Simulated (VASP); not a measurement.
## TiTe under changes of volume

One of the cells (20.872 Å³/atom); the others are scaled copies at fixed shape and fractional positions:

```
CELL_PARAMETERS angstrom
3.86744 0.00000 0.00000
-1.93372 3.34931 0.00000
0.00000 0.00000 6.44541
ATOMIC_POSITIONS crystal
Te 0.66667 0.33333 0.75000
Te 0.33333 0.66667 0.25000
Ti 0.00000 0.00000 0.50000
Ti 0.00000 0.00000 0.00000
```

* Program: VASP 6.6.1
* Functional: PBE
* Potentials or basis: VASP PAW PBE potentials, release 64 (Te, Ti_sv)
* Cutoff: 520 eV
* k mesh: 8 × 8 × 4
* Occupations: fermi-dirac, width 0.05 eV
* Spin: no spin polarisation

```csv
volume (Å³/atom),energy over the lowest point (meV/atom),pressure (GPa)
19.235,126.01,16.2
19.644,88.72,13.1
20.054,?,?
20.872,18.47,5.6
21.281,6.76,3.6
21.691,0.00,1.8
```

**Question.** What does the run at 20.054 Å³/atom give?

**Answer.** Energy over the lowest point 58.84 meV/atom; pressure 10.4 GPa.

Worked out: A Birch-Murnaghan fit of order 3 (a polynomial in V^(-2/3)) to the other rows has its minimum at 22.12 Å³/atom, just outside them, with B0 = V·E''(V) = 85 GPa and B' = 4.4 at fixed shape and positions, which overstates the stiffness. It gives 58.78 meV/atom at 20.054 Å³/atom, against the run's 58.84, and -dE/dV = 10.3 GPa, against 10.4.

Energies are extrapolated to zero smearing.

Cost: 6 timed runs behind this (PBE equation of state; inputs of 4 atoms) took 54 to 74 s of wall time each (median 60 s), on one MPI rank of Intel Xeon Platinum 8559C (Emerald Rapids). Launch command: `mpirun -np 1 vasp_std > vasp.out`. The hosts were shared with other jobs.
